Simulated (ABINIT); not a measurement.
A calculation with ABINIT 10.8.3 (patched build) of BaO2 (native input, structure from a POSCAR):

The input run.abi:

```
# Pseudopotentials
pp_dirpath "./"
pseudos "Ba.GGA_PBE-JTH.xml, O.GGA_PBE-JTH.xml"

# Structure
structure "poscar:POSCAR"
natom 3

# Plane-wave basis
ecut 23.0
pawecutdg 45.0

# k points
kptopt 1
ngkpt 10 10 10
nshiftk 1
shiftk 0.0 0.0 0.0

# Exchange and correlation
ixc 11

# Bands and occupations
nband 15
occopt 3
tsmear 0.05 eV

# SCF cycle
nstep 100
tolvrs 1.0e-9

# Output
iomode 3
prtwf 0
prtden 0
prteig 0
prtebands 0
enunit 1
```

The input POSCAR:

```
BaO2
1.0
   -1.9008000000      1.9008000000      3.3893000000
    1.9008000000     -1.9008000000      3.3893000000
    1.9008000000      1.9008000000     -3.3893000000
Ba O
1 2
Direct
    0.0000000000      0.0000000000      0.0000000000  Ba
    0.6093000000      0.6093000000      0.0000000000  O
    0.3907000000      0.3907000000      0.0000000000  O
```

Potentials or basis: JTH PAW PBE v2.0.

Launch:

```console
$ abinit run.abi > log 2>&1
```

Q: Write the same calculation in another form: ASE script, Cartesian positions.

A: As run:

File run.py:

```python
import json, os
import numpy as np
from ase.units import GPa
from ase.calculators.abinit import Abinit, AbinitProfile
from ase.io import read

atoms = read('BaO2.xyz')

profile = AbinitProfile(command='abinit', pp_paths=[os.path.abspath('pseudos')])
params = dict(
    pps='pawxml', xc='PBE',
    ecut=625.8619,
    pawecutdg=1224.5124,
    kptopt=1,
    ngkpt=[10, 10, 10],
    nshiftk=1,
    shiftk=[0.0, 0.0, 0.0],
    ixc=11,
    nband=15,
    occopt=3,
    tsmear=0.05,
    nstep=100,
    tolvrs=1e-09,
    prtwf=0,
    prtden=0,
)

atoms.calc = Abinit(profile=profile, directory='run', **params)
energy = atoms.get_potential_energy()
forces = atoms.get_forces()
stress = atoms.get_stress()
print(f'energy {energy:.6f} eV')
print('forces (eV/A)')
print(np.round(forces, 5))
print('stress (GPa, Voigt, tension positive)', np.round(stress / GPa, 4))
json.dump(dict(energy=energy, forces=forces.tolist(), stress=stress.tolist(), cell=atoms.cell.tolist(), frac=atoms.get_scaled_positions(wrap=False).tolist()), open('results.json', 'w'))
```

The input BaO2.xyz:

```xyz
3
Lattice="-1.9008000000 1.9008000000 3.3893000000 1.9008000000 -1.9008000000 3.3893000000 1.9008000000 1.9008000000 -3.3893000000" Properties=species:S:1:pos:R:3 pbc="T T T"
Ba     0.0000000000      0.0000000000      0.0000000000
O      0.0000000000      0.0000000000      4.1302009800
O      0.0000000000      0.0000000000      2.6483990200
```

Potentials or basis: JTH PAW PBE v2.0.

The run is started by

```bash
$ python run.py
```

Both were run:

|  | native input, structure from a POSCAR | ASE script, Cartesian positions |
| --- | --- | --- |
| Pressure | 4.3 GPa | 4.3 GPa |
| Largest force | 0.065 eV/Å | 0.065 eV/Å |
| Band gap on the k mesh | 2.17 eV, direct | 2.17 eV, direct |

Keys that steer only the numerical path or the files written may differ.

Caveat: this set's barium file shifts pressures by 1.5 GPa and gaps by 0.1 eV against other sets; spin-orbit coupling is left out, which moves the levels of the heavy elements; the atomic spheres overlap.

Cost: two timed runs behind this (PBE single point; inputs of 3 atoms) took 96 s of wall time each, on one thread of Arm Neoverse V1. The hosts were shared with other jobs.
